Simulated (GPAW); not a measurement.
# W (Im-3m) in GPAW: settings compared

One crystal, W, is run at these levels: r2SCAN, r2SCAN+D3(BJ), r2SCAN+D4; tasks: relaxation of cell and atoms.

Program: GPAW 26.7.0. These are calculated values, not measurements. Logs are shortened: lines on timing, memory, paths and dates and some standing lists are left out, and cuts for length are marked. The log counts tension as positive stress, the text compression.

## Step 1: Starting point

Symmetry: Im-3m, No. 229, cubic system. Conventional cell: a = 3.165 Å, b = 3.165 Å, c = 3.165 Å, α = 90.00°, β = 90.00°, γ = 90.00°. Around W (site symmetry m-3m) lie 8 W at 2.74 Å.

## Step 2: Relaxation of cell and atoms, r2SCAN

Contents of run.py:

```python
from ase import Atoms
from ase.filters import FrechetCellFilter
from ase.io import write
from ase.optimize import BFGS
from gpaw import GPAW, PW

atoms = Atoms(['W'],
              cell=[[-1.582345, 1.582345, 1.582345],
                    [1.582345, -1.582345, 1.582345],
                    [1.582345, 1.582345, -1.582345]],
              scaled_positions=[[0.0, 0.0, 0.0]],
              pbc=True)

calc = GPAW(mode=PW(600),
            xc='MGGA_X_R2SCAN+MGGA_C_R2SCAN',
            kpts={'size': (12, 12, 12), 'gamma': True},
            occupations={'name': 'fermi-dirac', 'width': 0.05},
            nbands=16,
            convergence={'density': 1e-05, 'forces': 0.0001},
            maxiter=150,
            txt='gpaw.txt')
atoms.calc = calc
opt = BFGS(FrechetCellFilter(atoms), trajectory='relax.traj', logfile='-')
done = opt.run(fmax=0.02, steps=60)
calc.write('gs.gpw')
write('result.traj', atoms)
print('Converged:', done)
print('Cell:', atoms.cell.cellpar().round(4))
print('Volume:', round(atoms.get_volume(), 4))
print(atoms.get_scaled_positions().round(5))
```

Potentials or basis: GPAW PAW data sets (gpaw-data 1.2.1), pw.

Run with:

```console
$ OMP_NUM_THREADS=1 python run.py
```

gpaw.txt:

```text
__  _  _
 | _ |_)|_||  |
 |__||  | ||/\| - 26.7.0

Input parameters:
  mode=PW(ecut=600.0),
  convergence={'density': 1e-05, 'forces': 0.0001},
  kpts=MonkhorstPack(size=(12, 12, 12), gamma=True),
  maxiter=150,
  nbands=16,
  occupations=Occupations(name='fermi-dirac', width=0.05),
  xc=XC(name='MGGA_X_R2SCAN+MGGA_C_R2SCAN')

Diagonalizing LCAO Hamiltonian
Converting LCAO to pw mode

       W

Atoms  # Å, Bohr magnetons
|   | symbol |        x |        y |        z |    initial magnetic moments |
|---|--------|----------|----------|----------|-----------------------------|
| 0 |      W | 0.000000 | 0.000000 | 0.000000 | ( 0.0000,  0.0000,  0.0000) |

Unit cell  # Å
| periodic |         x |         y |         z |  lengths |     angles |
|----------|-----------|-----------|-----------|----------|------------|
|      yes | -1.582345 |  1.582345 |  1.582345 | 2.740702 | 109.471221 |
|      yes |  1.582345 | -1.582345 |  1.582345 | 2.740702 | 109.471221 |
|      yes |  1.582345 |  1.582345 | -1.582345 | 2.740702 | 109.471221 |

Number of symmetries: 48
Symmetry operations  # r_c * U_cc + t_c -> r_c
|    | kind |            matrix            |
|----|------|------------------------------|
|  0 |  σ   |  1, 1, 1,  0, 0,-1,  0,-1, 0 |
|  1 |  C4  |  1, 1, 1,  0, 0,-1, -1, 0, 0 |
|  2 |  C2  |  1, 1, 1,  0,-1, 0,  0, 0,-1 |
|  3 |  S6  |  1, 1, 1,  0,-1, 0, -1, 0, 0 |
|  4 |  S6  |  1, 1, 1, -1, 0, 0,  0, 0,-1 |
|  5 |  C4  |  1, 1, 1, -1, 0, 0,  0,-1, 0 |
|  6 |  E   |  1, 0, 0,  0, 1, 0,  0, 0, 1 |
|  7 |  σ   |  1, 0, 0,  0, 1, 0, -1,-1,-1 |
|  8 |  σ   |  1, 0, 0,  0, 0, 1,  0, 1, 0 |
|  9 |  C3  |  1, 0, 0,  0, 0, 1, -1,-1,-1 |
| 10 |  C3  |  1, 0, 0, -1,-1,-1,  0, 1, 0 |
| 11 |  σ   |  1, 0, 0, -1,-1,-1,  0, 0, 1 |
| 12 |  σ   |  0, 1, 0,  1, 0, 0,  0, 0, 1 |
| 13 |  C2  |  0, 1, 0,  1, 0, 0, -1,-1,-1 |
| 14 |  C3  |  0, 1, 0,  0, 0, 1,  1, 0, 0 |
| 15 |  S4  |  0, 1, 0,  0, 0, 1, -1,-1,-1 |
| 16 |  S4  |  0, 1, 0, -1,-1,-1,  1, 0, 0 |
| 17 |  C3  |  0, 1, 0, -1,-1,-1,  0, 0, 1 |
| 18 |  C3  |  0, 0, 1,  1, 0, 0,  0, 1, 0 |
| 19 |  S4  |  0, 0, 1,  1, 0, 0, -1,-1,-1 |
| 20 |  σ   |  0, 0, 1,  0, 1, 0,  1, 0, 0 |
| 21 |  C3  |  0, 0, 1,  0, 1, 0, -1,-1,-1 |
| 22 |  C2  |  0, 0, 1, -1,-1,-1,  1, 0, 0 |
| 23 |  S4  |  0, 0, 1, -1,-1,-1,  0, 1, 0 |
| 24 |  C4  |  0, 0,-1,  1, 1, 1,  0,-1, 0 |
| 25 |  σ   |  0, 0,-1,  1, 1, 1, -1, 0, 0 |
| 26 |  S6  |  0, 0,-1,  0,-1, 0,  1, 1, 1 |
| 27 |  C2  |  0, 0,-1,  0,-1, 0, -1, 0, 0 |
| 28 |  C4  |  0, 0,-1, -1, 0, 0,  1, 1, 1 |
[... 160 lines left out ...]
Fermi level: 14.337
Eigenvalues  # (at kpt = [-0.000, -0.000, -0.000])
| band index |      eig [eV] | occ [0-2] |
|------------|---------------|-----------|
|          0 |       -61.470 |     2.000 |
|          1 |       -24.576 |     2.000 |
|          2 |       -24.576 |     2.000 |
|          3 |       -24.576 |     2.000 |
|          4 |         4.422 |     2.000 |
|          5 |        13.174 |     2.000 |
[... 8 lines left out ...]
|         14 |        42.420 |     0.000 |
|         15 |        46.251 |     0.000 |

No gap
No difference between direct/indirect transitions

Stress tensor  # eV/Ang^3
|         x |         y |         z |
|-----------|-----------|-----------|
| -0.017595 |  0.000000 | -0.000000 |
|  0.000000 | -0.017595 |  0.000000 |
| -0.000000 |  0.000000 | -0.017595 |

Forces  # eV/Ang
|        x |        y |        z |
|----------|----------|----------|
| -0.00000 | -0.00000 | -0.00000 |  # W    0

Interpolating wave functions to new cell

       W

Atoms  # Å, Bohr magnetons
|   | symbol |         x |         y |         z |    initial magnetic moments |
|---|--------|-----------|-----------|-----------|-----------------------------|
| 0 |      W | -0.000000 | -0.000000 | -0.000000 | ( 0.0000,  0.0000,  0.0000) |

Unit cell  # Å
| periodic |         x |         y |         z |  lengths |     angles |
|----------|-----------|-----------|-----------|----------|------------|
|      yes | -1.588661 |  1.588661 |  1.588661 | 2.751641 | 109.471221 |
|      yes |  1.588661 | -1.588661 |  1.588661 | 2.751641 | 109.471221 |
|      yes |  1.588661 |  1.588661 | -1.588661 | 2.751641 | 109.471221 |

Number of symmetries: 48
Symmetry operations  # r_c * U_cc + t_c -> r_c
|    | kind |            matrix            |
|----|------|------------------------------|
|  0 |  σ   |  1, 1, 1,  0, 0,-1,  0,-1, 0 |
|  1 |  C4  |  1, 1, 1,  0, 0,-1, -1, 0, 0 |
|  2 |  C2  |  1, 1, 1,  0,-1, 0,  0, 0,-1 |
|  3 |  S6  |  1, 1, 1,  0,-1, 0, -1, 0, 0 |
|  4 |  S6  |  1, 1, 1, -1, 0, 0,  0, 0,-1 |
|  5 |  C4  |  1, 1, 1, -1, 0, 0,  0,-1, 0 |
|  6 |  E   |  1, 0, 0,  0, 1, 0,  0, 0, 1 |
|  7 |  σ   |  1, 0, 0,  0, 1, 0, -1,-1,-1 |
|  8 |  σ   |  1, 0, 0,  0, 0, 1,  0, 1, 0 |
|  9 |  C3  |  1, 0, 0,  0, 0, 1, -1,-1,-1 |
| 10 |  C3  |  1, 0, 0, -1,-1,-1,  0, 1, 0 |
| 11 |  σ   |  1, 0, 0, -1,-1,-1,  0, 0, 1 |
| 12 |  σ   |  0, 1, 0,  1, 0, 0,  0, 0, 1 |
| 13 |  C2  |  0, 1, 0,  1, 0, 0, -1,-1,-1 |
| 14 |  C3  |  0, 1, 0,  0, 0, 1,  1, 0, 0 |
| 15 |  S4  |  0, 1, 0,  0, 0, 1, -1,-1,-1 |
| 16 |  S4  |  0, 1, 0, -1,-1,-1,  1, 0, 0 |
| 17 |  C3  |  0, 1, 0, -1,-1,-1,  0, 0, 1 |
| 18 |  C3  |  0, 0, 1,  1, 0, 0,  0, 1, 0 |
| 19 |  S4  |  0, 0, 1,  1, 0, 0, -1,-1,-1 |
| 20 |  σ   |  0, 0, 1,  0, 1, 0,  1, 0, 0 |
| 21 |  C3  |  0, 0, 1,  0, 1, 0, -1,-1,-1 |
| 22 |  C2  |  0, 0, 1, -1,-1,-1,  1, 0, 0 |
| 23 |  S4  |  0, 0, 1, -1,-1,-1,  0, 1, 0 |
| 24 |  C4  |  0, 0,-1,  1, 1, 1,  0,-1, 0 |
| 25 |  σ   |  0, 0,-1,  1, 1, 1, -1, 0, 0 |
| 26 |  S6  |  0, 0,-1,  0,-1, 0,  1, 1, 1 |
| 27 |  C2  |  0, 0,-1,  0,-1, 0, -1, 0, 0 |
| 28 |  C4  |  0, 0,-1, -1, 0, 0,  1, 1, 1 |
[... 164 lines left out ...]
Fermi level: 14.124
Eigenvalues  # (at kpt = [-0.000, -0.000, -0.000])
| band index |      eig [eV] | occ [0-2] |
|------------|---------------|-----------|
|          0 |       -61.696 |     2.000 |
|          1 |       -24.821 |     2.000 |
|          2 |       -24.821 |     2.000 |
|          3 |       -24.821 |     2.000 |
|          4 |         4.280 |     2.000 |
|          5 |        12.984 |     2.000 |
[... 8 lines left out ...]
|         14 |        42.011 |     0.000 |
|         15 |        45.731 |     0.000 |

No gap
No difference between direct/indirect transitions

Stress tensor  # eV/Ang^3
|        x |        y |        z |
|----------|----------|----------|
| 0.005944 | 0.000000 | 0.000000 |
| 0.000000 | 0.005944 | 0.000000 |
| 0.000000 | 0.000000 | 0.005944 |

Forces  # eV/Ang
|       x |       y |       z |
|---------|---------|---------|
| 0.00000 | 0.00000 | 0.00000 |  # W    0

Interpolating wave functions to new cell

       W

Atoms  # Å, Bohr magnetons
|   | symbol |         x |        y |         z |    initial magnetic moments |
|---|--------|-----------|----------|-----------|-----------------------------|
| 0 |      W | -0.000000 | 0.000000 | -0.000000 | ( 0.0000,  0.0000,  0.0000) |

Unit cell  # Å
| periodic |         x |         y |         z |  lengths |     angles |
|----------|-----------|-----------|-----------|----------|------------|
|      yes | -1.587049 |  1.587049 |  1.587049 | 2.748850 | 109.471221 |
|      yes |  1.587049 | -1.587049 |  1.587049 | 2.748850 | 109.471221 |
|      yes |  1.587049 |  1.587049 | -1.587049 | 2.748850 | 109.471221 |

Number of symmetries: 48
Symmetry operations  # r_c * U_cc + t_c -> r_c
|    | kind |            matrix            |
|----|------|------------------------------|
|  0 |  σ   |  1, 1, 1,  0, 0,-1,  0,-1, 0 |
|  1 |  C4  |  1, 1, 1,  0, 0,-1, -1, 0, 0 |
|  2 |  C2  |  1, 1, 1,  0,-1, 0,  0, 0,-1 |
|  3 |  S6  |  1, 1, 1,  0,-1, 0, -1, 0, 0 |
|  4 |  S6  |  1, 1, 1, -1, 0, 0,  0, 0,-1 |
|  5 |  C4  |  1, 1, 1, -1, 0, 0,  0,-1, 0 |
|  6 |  E   |  1, 0, 0,  0, 1, 0,  0, 0, 1 |
|  7 |  σ   |  1, 0, 0,  0, 1, 0, -1,-1,-1 |
|  8 |  σ   |  1, 0, 0,  0, 0, 1,  0, 1, 0 |
|  9 |  C3  |  1, 0, 0,  0, 0, 1, -1,-1,-1 |
| 10 |  C3  |  1, 0, 0, -1,-1,-1,  0, 1, 0 |
| 11 |  σ   |  1, 0, 0, -1,-1,-1,  0, 0, 1 |
| 12 |  σ   |  0, 1, 0,  1, 0, 0,  0, 0, 1 |
| 13 |  C2  |  0, 1, 0,  1, 0, 0, -1,-1,-1 |
| 14 |  C3  |  0, 1, 0,  0, 0, 1,  1, 0, 0 |
| 15 |  S4  |  0, 1, 0,  0, 0, 1, -1,-1,-1 |
| 16 |  S4  |  0, 1, 0, -1,-1,-1,  1, 0, 0 |
| 17 |  C3  |  0, 1, 0, -1,-1,-1,  0, 0, 1 |
| 18 |  C3  |  0, 0, 1,  1, 0, 0,  0, 1, 0 |
| 19 |  S4  |  0, 0, 1,  1, 0, 0, -1,-1,-1 |
| 20 |  σ   |  0, 0, 1,  0, 1, 0,  1, 0, 0 |
| 21 |  C3  |  0, 0, 1,  0, 1, 0, -1,-1,-1 |
| 22 |  C2  |  0, 0, 1, -1,-1,-1,  1, 0, 0 |
| 23 |  S4  |  0, 0, 1, -1,-1,-1,  0, 1, 0 |
| 24 |  C4  |  0, 0,-1,  1, 1, 1,  0,-1, 0 |
| 25 |  σ   |  0, 0,-1,  1, 1, 1, -1, 0, 0 |
| 26 |  S6  |  0, 0,-1,  0,-1, 0,  1, 1, 1 |
| 27 |  C2  |  0, 0,-1,  0,-1, 0, -1, 0, 0 |
| 28 |  C4  |  0, 0,-1, -1, 0, 0,  1, 1, 1 |
[... 165 lines left out ...]
Fermi level: 14.178
Eigenvalues  # (at kpt = [-0.000, -0.000, -0.000])
| band index |      eig [eV] | occ [0-2] |
|------------|---------------|-----------|
|          0 |       -61.638 |     2.000 |
|          1 |       -24.759 |     2.000 |
|          2 |       -24.759 |     2.000 |
|          3 |       -24.759 |     2.000 |
|          4 |         4.316 |     2.000 |
|          5 |        13.032 |     2.000 |
[... 8 lines left out ...]
|         14 |        42.115 |     0.000 |
|         15 |        45.863 |     0.000 |

No gap
No difference between direct/indirect transitions

Stress tensor  # eV/Ang^3
|         x |         y |         z |
|-----------|-----------|-----------|
|  0.000041 | -0.000000 | -0.000000 |
| -0.000000 |  0.000041 | -0.000000 |
| -0.000000 | -0.000000 |  0.000041 |

Forces  # eV/Ang
|        x |        y |       z |
|----------|----------|---------|
| -0.00000 | -0.00000 | 0.00000 |  # W    0

# Writing to gs.gpw (mode='')
```

It took 88 s on 1 thread of Arm Neoverse V2, shared host; peak memory 0.49 GiB.

What came out:

* Free energy: -25.3506 eV
* Relaxed volume: 15.99 Å³/atom
* Relaxed cell: a = 2.749 Å, b = 2.749 Å, c = 2.749 Å, α = 109.47°, β = 109.47°, γ = 109.47°
* Space group after relaxing (to 0.05 Å): Im-3m (No. 229)
* Energy gained by relaxing: 1.4 meV/atom
* Ionic steps: 3
* Pressure after relaxing: 0.0 GPa
* Band gap on the k mesh: none (metal or under the smearing width)

The path:
```tsv
step	energy change (eV)	largest force (eV/Å)	pressure (GPa)	volume (Å³)
1	0.0000	0.0000	2.82	15.85
2	-0.0013	0.0000	-0.95	16.04
3	-0.0014	0.0000	-0.01	15.99
```

Final structure:
```
CELL_PARAMETERS angstrom
-1.58705 1.58705 1.58705
1.58705 -1.58705 1.58705
1.58705 1.58705 -1.58705
ATOMIC_POSITIONS crystal
W 0.00000 0.00000 0.00000
```

Caveat: the real-space grid changes only in steps as the cell moves; the PAW data sets were made with another functional, which shifts forces and pressure a little.

## Step 3: Relaxation of cell and atoms, r2SCAN+D3(BJ)

Changes to run.py since step 2:

```diff
@@ -1,2 +1,3 @@
 from ase import Atoms
+from ase.calculators.mixing import SumCalculator
 from ase.filters import FrechetCellFilter
@@ -4,2 +5,3 @@
 from ase.optimize import BFGS
+from dftd3.ase import DFTD3
 from gpaw import GPAW, PW
@@ -21,3 +23,3 @@
             txt='gpaw.txt')
-atoms.calc = calc
+atoms.calc = SumCalculator([calc, DFTD3(method='r2scan', damping='d3bj')])
 opt = BFGS(FrechetCellFilter(atoms), trajectory='relax.traj', logfile='-')
```

Potentials or basis: GPAW PAW data sets (gpaw-data 1.2.1), pw.

Run with:

```console
$ OMP_NUM_THREADS=1 python run.py
```

gpaw.txt:

```text
__  _  _
 | _ |_)|_||  |
 |__||  | ||/\| - 26.7.0

Input parameters:
  mode=PW(ecut=600.0),
  convergence={'density': 1e-05, 'forces': 0.0001},
  kpts=MonkhorstPack(size=(12, 12, 12), gamma=True),
  maxiter=150,
  nbands=16,
  occupations=Occupations(name='fermi-dirac', width=0.05),
  xc=XC(name='MGGA_X_R2SCAN+MGGA_C_R2SCAN')

Diagonalizing LCAO Hamiltonian
Converting LCAO to pw mode

       W

Atoms  # Å, Bohr magnetons
|   | symbol |        x |        y |        z |    initial magnetic moments |
|---|--------|----------|----------|----------|-----------------------------|
| 0 |      W | 0.000000 | 0.000000 | 0.000000 | ( 0.0000,  0.0000,  0.0000) |

Unit cell  # Å
| periodic |         x |         y |         z |  lengths |     angles |
|----------|-----------|-----------|-----------|----------|------------|
|      yes | -1.582345 |  1.582345 |  1.582345 | 2.740702 | 109.471221 |
|      yes |  1.582345 | -1.582345 |  1.582345 | 2.740702 | 109.471221 |
|      yes |  1.582345 |  1.582345 | -1.582345 | 2.740702 | 109.471221 |

Number of symmetries: 48
[... 422 lines left out ...]
|iter:  14| |  -25.346843c| -8.70c| -5.80c|      |
|iter:  15| |  -25.346843c| -9.81c| -6.65c|-25.41c|

Converged in 15 steps
Energy contributions relative to reference atoms: (reference = -438771.671655)

Energy contributions:
  Kinetic:          15.296520
  Coulomb:         -16.433446
  Zero:             -0.000087
  External:          0.000000
  Xc:              -24.207932
  Entropy:          -0.003797
  Spinorbit:         0.000000
  ----------------------------
  Free energy:     -25.348742
  Extrapolated:    -25.346843

dipole moment: (-5.889259, -5.889259, -5.889259)  # |e|*Ang

Fermi level: 14.373
Eigenvalues  # (at kpt = [-0.000, -0.000, -0.000])
| band index |      eig [eV] | occ [0-2] |
|------------|---------------|-----------|
|          0 |       -61.431 |     2.000 |
|          1 |       -24.534 |     2.000 |
|          2 |       -24.534 |     2.000 |
|          3 |       -24.534 |     2.000 |
|          4 |         4.447 |     2.000 |
|          5 |        13.206 |     2.000 |
[... 8 lines left out ...]
|         14 |        42.491 |     0.000 |
|         15 |        46.341 |     0.000 |

No gap
No difference between direct/indirect transitions

Stress tensor  # eV/Ang^3
|         x |         y |         z |
|-----------|-----------|-----------|
| -0.021733 | -0.000000 | -0.000000 |
| -0.000000 | -0.021733 |  0.000000 |
| -0.000000 |  0.000000 | -0.021733 |

Forces  # eV/Ang
|        x |        y |       z |
|----------|----------|---------|
| -0.00000 | -0.00000 | 0.00000 |  # W    0

# Writing to gs.gpw (mode='')
```

It took 54 s on 1 thread of Arm Neoverse V2, shared host; peak memory 0.37 GiB.

What came out:

```
Free energy                            : -25.6750 eV
Relaxed volume                         : 15.82 Å³/atom
Relaxed cell                           : a = 2.739 Å, b = 2.739 Å, c = 2.739 Å, α = 109.47°, β = 109.47°, γ = 109.47°
Space group after relaxing (to 0.05 Å) : Im-3m (No. 229)
Energy gained by relaxing              : 0.0 meV/atom
Ionic steps                            : 2
Pressure after relaxing                : 0.2 GPa
Band gap on the k mesh                 : none (metal or under the smearing width)
Dispersion energy per atom             : -0.326 eV
```

Final structure:
```
CELL_PARAMETERS angstrom
-1.58126 1.58126 1.58126
1.58126 -1.58126 1.58126
1.58126 1.58126 -1.58126
ATOMIC_POSITIONS crystal
W 0.00000 0.00000 0.00000
```

Caveat: the real-space grid changes only in steps as the cell moves; the PAW data sets were made with another functional, which shifts forces and pressure a little; pairwise dispersion overbinds metals, which lowers pressure and volume.

(Continued in part 2 of 2.)
